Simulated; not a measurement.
## TaN under changes of volume

One of the cells (10.776 Å³/atom); the others are scaled copies at fixed shape and fractional positions:

```
CELL_PARAMETERS angstrom
2.93800 0.00000 0.00000
-1.46900 2.54438 0.00000
0.00000 0.00000 2.88300
ATOMIC_POSITIONS crystal
Ta 0.00000 0.00000 0.50000
N 0.66667 0.33333 0.00000
```

| Quantity | Value |
| --- | --- |
| Program | unnamed code |
| Functional | r2SCAN |
| Potentials or basis | all-electron LAPW, scalar-relativistic |
| Cutoff | 350 eV (chosen from the basis error) |
| Basis error allowed | 0.001 eV/atom |
| k mesh | 10 × 10 × 9 |
| Occupations | fermi-dirac, width 0.05 eV |
| Spin | no spin polarisation |

```csv
volume (Å³/atom),energy over the lowest point (meV/atom),pressure (GPa)
10.129,47.49,25.0
10.345,20.20,15.7
10.560,?,?
10.776,0.00,-0.1
10.991,4.84,-6.9
11.207,18.32,-13.0
11.422,39.56,-18.5
```

Question: What does the run at 10.560 Å³/atom give?

Answer: Energy over the lowest point 4.77 meV/atom; pressure 7.4 GPa.

Worked out: A Birch-Murnaghan fit of order 3 (a polynomial in V^(-2/3)) to the other rows has its minimum at 10.77 Å³/atom with B0 = V·E''(V) = 357 GPa and B' = 4.2 at fixed shape and positions, which overstates the stiffness. It gives 4.81 meV/atom at 10.560 Å³/atom, against the run's 4.77, and -dE/dV = 7.4 GPa, against 7.4.

Energies are extrapolated to zero smearing.

Run times: 7 timed runs behind this (r2SCAN single point; inputs of 2 atoms) took 29 to 38 s of wall time each (median 36 s), on one thread of AMD EPYC 7R13 (Zen 3). Launch command: `dft run input.yaml --threads 1 --pin off --max-ram 3072MiB --backend cpu --events-out ev --progress --plain --runs-dir out`. The hosts were shared with other jobs. The program was a development build.
